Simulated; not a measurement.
# HfPbO3: relaxation of cell and atoms with PBEsol

HfPbO3:

```
CELL_PARAMETERS angstrom
4.15548 0.00000 0.00000
0.00000 4.15548 0.00000
0.00000 0.00000 4.15548
ATOMIC_POSITIONS crystal
Pb 0.00000 0.00000 0.00000
Hf 0.50000 0.50000 0.50000
O 0.50000 0.50000 0.00000
O 0.50000 0.00000 0.50000
O 0.00000 0.50000 0.50000
```

The cell comes from a database or a generator and needn't be the stable form of this composition.

- Program: an electronic-structure code
- Task: relaxation of cell and atoms
- Functional: PBEsol
- Potentials or basis: built-in PAW
- Cutoff: 420 eV (not typed: the program's choice for these potentials)
- k mesh: 7 × 7 × 7
- Occupations: fermi-dirac, width 0.05 eV
- Spin: no spin polarisation
- Target pressure: 20 GPa
- Target pressure (GPa): 20

* Relaxed volume: 12.74 Å³/atom
* Relaxed cell: a = 3.993 Å, b = 3.993 Å, c = 3.993 Å, α = 90.00°, β = 90.00°, γ = 90.00°
* Space group after relaxing (to 0.05 Å): Pm-3m (No. 221)
* Energy change on relaxing (the enthalpy is what falls): +65.8 meV/atom
* Ionic steps: 8
* Pressure after relaxing: 20.0 GPa
* Band gap on the k mesh: 2.84 eV, direct

The path:
| step | energy change (eV) | largest force (eV/Å) | volume (Å³) |
| --- | --- | --- | --- |
| 1 | 0.0000 | 0.0000 | 71.76 |
| 2 | 0.6007 | 0.0000 | 61.77 |
| 3 | 0.2544 | 0.0000 | 64.18 |
| 4 | 0.2946 | 0.0000 | 63.83 |
| 5 | 0.2967 | 0.0000 | 63.82 |
| 6 | 0.3130 | 0.0000 | 63.82 |
| 7 | 0.3285 | 0.0000 | 63.69 |
| 8 | 0.3288 | 0.0000 | 63.69 |

Final structure:
```xyz
5
Lattice="3.9935 0.0000 0.0000 0.0000 3.9935 0.0000 0.0000 0.0000 3.9935" Properties=species:S:1:pos:R:3 pbc="T T T"
Pb    0.0000    0.0000    0.0000
Hf    1.9967    1.9967    1.9967
O     1.9967    1.9967    0.0000
O     1.9967    0.0000    1.9967
O     0.0000    1.9967    1.9967
```

Levels at points of the mesh, in eV from the valence-band top:
| k point | band 27 | band 28 | band 29 | band 30 | band 31 | band 32 |
| --- | --- | --- | --- | --- | --- | --- |
| (0.00, 0.00, 0.00) | -0.24 | -0.24 | -0.24 | 4.34 | 4.34 | 4.34 |

Wall time 18 s on 2 threads of Arm Neoverse V1, on a shared host, peak memory 0.4 GiB.

Caveat: odd divisions of the mesh miss points on the zone boundary, where band edges often lie, so the gap on the mesh can be too wide; the plane-wave basis is chosen anew once the cell has moved, so the energies of steps on either side of that aren't comparable; the pressure holds a Pulay correction of +0.6 GPa for the finite cutoff; spin-orbit coupling is left out, which as a rule narrows the gap of such compounds by several tenths of an eV; the PAW data sets come from PBE, with cores solved anew for the run's functional, which leaves a small shift of forces and pressure. A k mesh can miss the band edges.
